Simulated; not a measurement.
Ti3C2: a faulty run and its cure

The input below was meant for crystalline Ti3C2, with PBE, plane waves and PAW.

```yaml
crystal:
  lattice:
    - [1.6227768157, 0.0, 0.0]
    - [-0.8113884078, 1.405365947, 0.0]
    - [0.0, 0.0, 7.9996481226]
  atoms:
    - { symbol: Ti, position: [0.3333333333, 0.6666666667, 0.84387771] }
    - { symbol: Ti, position: [0.6666666667, 0.3333333333, 0.34387771] }
    - { symbol: Ti, position: [0.6666666667, 0.3333333333, 0.15612229] }
    - { symbol: Ti, position: [0.3333333333, 0.6666666667, 0.65612229] }
    - { symbol: Ti, position: [0.0, 0.0, 0.0] }
    - { symbol: Ti, position: [0.0, 0.0, 0.5] }
    - { symbol: C, position: [0.6666666667, 0.3333333333, 0.91410376] }
    - { symbol: C, position: [0.3333333333, 0.6666666667, 0.41410376] }
    - { symbol: C, position: [0.6666666667, 0.3333333333, 0.58589624] }
    - { symbol: C, position: [0.3333333333, 0.6666666667, 0.08589624] }
basis:
  ecutwfc: 420
kpoints:
  mp_grid: { grid: [12, 12, 4] }
hamiltonian:
  xc: pbe
scf:
  occupations: { method: gaussian, width: 0.1 }
  max_iter: 55
output:
  forces: true
  stress: true
  eigenvalues: true
```

Command:

```bash
dft run input.yaml --threads 2 --pin off --max-ram 5120MiB --backend cpu --events-out ev --progress --plain --runs-dir out
```

From the log (HF is the Harris–Foulkes energy, dr2 the density residual in eV):

```text
Pseudopotential: Ti, paw, valence charge 12, recommended cutoff 420 eV (normal)
Pseudopotential: C, paw, valence charge 4, recommended cutoff 420 eV (normal)
Crystal: 10 atoms, lattice volume = 18.244 Å³
Basis set: ecut = 420 eV, 381 PW (Γ), exchange–correlation on 24×24×108 points (8 copies of the dense FFT grid, shifted against one another)
Bands: 54, of which v1, the nominal top of the filled ones, is band 44 counted from 1 (43 counted from 0)
Symmetry: 24 space group operations
Space group: P63/mmc (ITA 194), of the structure as read, at distance tolerance 2.6e-5 Å
k-points: 57 of 576
Initial density: superposition of atomic densities, corrected by the library's trained network
SCF iter   1: HF=-17261.513440 eV  Δρ=4.89e0  dr2=9.84e3
SCF iter   2: HF=-15718.328549 eV  Δρ=3.09e0  dr2=1.45e3
SCF iter   3: HF=-15340.695928 eV  Δρ=7.90e-1  dr2=1.09e2
SCF iter   4: HF=-15306.779224 eV  Δρ=1.69e-1  dr2=2.92e0
   ...
SCF iter   8: HF=-15305.545380 eV  Δρ=6.08e-4  dr2=4.34e-5
SCF iter   9: HF=-15305.545532 eV  Δρ=9.46e-5  dr2=1.54e-6
SCF iter  10: F=-15305.545532 eV  HF=-15305.545532 eV  Δρ=1.12e-5  dr2=9.28e-9
SCF 1 converged in 10 iterations: F = -15305.545532 eV  dr2 = 9.28e-9
SCF converged after 10 iterations
Free energy (F): -15305.545532 eV
E sigma→0 (E₀):  -15305.543484 eV
Entropy (-TS):   -0.004095 eV (-0.410 meV/atom)
Fermi energy:    88.248342 eV
--- Forces (eV/Å), atoms counted from 1 ---
  atom   1  Ti    -0.00000000     0.00000000  -134.39327509
  atom   2  Ti     0.00000000     0.00000000  -134.39327509
  atom   3  Ti     0.00000000     0.00000000   134.39327509
  atom   4  Ti    -0.00000000     0.00000000   134.39327509
  atom   5  Ti    -0.00000000     0.00000000     0.00000000
  atom   6  Ti    -0.00000000    -0.00000000     0.00000000
  atom   7  C     -0.00000000    -0.00000000    15.04368014
  atom   8  C      0.00000000     0.00000000    15.04368014
  atom   9  C     -0.00000000    -0.00000000   -15.04368014
  atom  10  C      0.00000000     0.00000000   -15.04368014
--- Stress (GPa, compression-positive) ---
     9809.202807       0.000000       0.000000
        0.000000    9809.202807       0.000000
        0.000000       0.000000    9652.606996
  P = ⅓ Tr σ = 9757.0042 GPa (97570.042 kbar)
```

**Question.** Which fault does the input hold?
A. A charge on a gapped cell under fixed occupations
B. One k-point for a metal
C. Starting moments far too small
D. Fixed occupations on a metal
E. Lattice vectors converted from bohr twice

**Answer.** E. Every length is 0.529 of its true value, so the cell is crushed to 15 % of its volume. The cure is the vectors in angstrom.

The change to the input (which also takes the iteration limit of the reference run):

```diff
 crystal:
   lattice:
-    - [1.6227768157, 0.0, 0.0]
-    - [-0.8113884078, 1.405365947, 0.0]
-    - [0.0, 0.0, 7.9996481226]
+    - [3.0666049652, 0.0, 0.0]
+    - [-1.5333024826, 2.6557578032, 0.0]
+    - [0.0, 0.0, 15.11715007]
 scf:
-  max_iter: 55
```

Result of the mended run: a pressure of 0.72 GPa, a largest force of 0.039 eV/Å, no gap. The faulty run's energy lay 70.33 eV per atom higher.

The mended run took 22 s on 2 threads of Intel(R) Xeon(R) Processor @ 2.70GHz, on a shared host, peak memory 0.64 GiB.